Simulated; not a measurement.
Na2S: the effect of functional

The system is Na2S.

```xyz
3
Lattice="0.0000 3.2067 3.2067 3.2067 0.0000 3.2067 3.2067 3.2067 0.0000" Properties=species:S:1:pos:R:3 pbc="T T T"
S     0.0000    0.0000    0.0000
Na    4.8100    4.8100    4.8100
Na    1.6033    1.6033    1.6033
```

The cell isn't the ideal one: volume scaled by 0.94.

Alike in all runs:

| Property | Result |
| --- | --- |
| Program | unnamed code |
| Task | single point |
| Potentials or basis | all-electron LAPW, scalar-relativistic |
| Cutoff | 150 eV (chosen from the basis error) |
| Basis error allowed | 0.002 eV/atom |
| k mesh | 7 × 7 × 7 |
| Occupations | fermi-dirac, width 0.05 eV |
| Spin | no spin polarisation |

```csv
functional,gap on the mesh (eV),pressure (GPa)
LDA,?,?
PBEsol,2.56,1.3
r2SCAN,3.25,1.5
```

Question: What does the run with functional LDA give?

Answer: gap on the mesh 2.44 eV; pressure -0.4 GPa.

Wall-clock times with 3 atoms in the input: LDA single point, 1.8 s; PBEsol single point, 1.8 s; r2SCAN single point, 2.5 s. They ran on 2 threads of Arm Neoverse V1. Each time covers all that its run computed. The hosts were shared with other jobs. The program was a development build.
